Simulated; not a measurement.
**LDA, PBE, PBEsol and r²SCAN on BeS**

```yaml
crystal:
  lattice:
    - [0.00000, 2.42500, 2.42500]
    - [2.42500, 0.00000, 2.42500]
    - [2.42500, 2.42500, 0.00000]
  atoms:
    - { symbol: Be, position: [0.00000, 0.00000, 0.00000] }
    - { symbol: S, position: [0.75000, 0.75000, 0.75000] }
```

Atoms are numbered in the order listed.

The cell is COD entry 9008836, as deposited and not checked against the literature; nothing was relaxed. It is an old determination, and later ones may differ.

One fixed cell is solved with several functionals by LAPW (all electrons), scalar-relativistically. A positive pressure means that the functional wants a larger cell.

Settings: a Γ-centred 9×9×9 k mesh, Fermi–Dirac smearing of 0.02 eV, basis error target 0.25 meV/atom, no spin polarisation.

Order the settings by the pressure that they give at this fixed cell, lowest first.
A. r²SCAN
B. PBE
C. PBEsol
D. LDA

D (-3.23 GPa), C (-0.76 GPa), A (1.18 GPa), B (1.52 GPa).

| setting | P (GPa) | gap over the k mesh and a high-symmetry path (eV) | lowest level at Γ above −25 eV, from the valence-band top or, without a gap, the Fermi level (eV) |
| --- | --- | --- | --- |
| PBE | 1.52 | 3.11 | -13.69 |
| LDA | -3.23 | 2.90 | -13.67 |
| PBEsol | -0.76 | 2.93 | -13.71 |
| r²SCAN | 1.18 | 3.56 | -14.30 |

Timing: 4 timed runs behind this (inputs of 2 atoms) took 3.4 to 6 s of wall time each, on one thread of Intel Xeon 6975P-C (Granite Rapids). Launch command: `dft run input.yaml --threads 1 --pin off --max-ram 2048MiB --backend cpu --events-out ev --progress --plain --runs-dir out`. The hosts were shared, and the program was a development build.
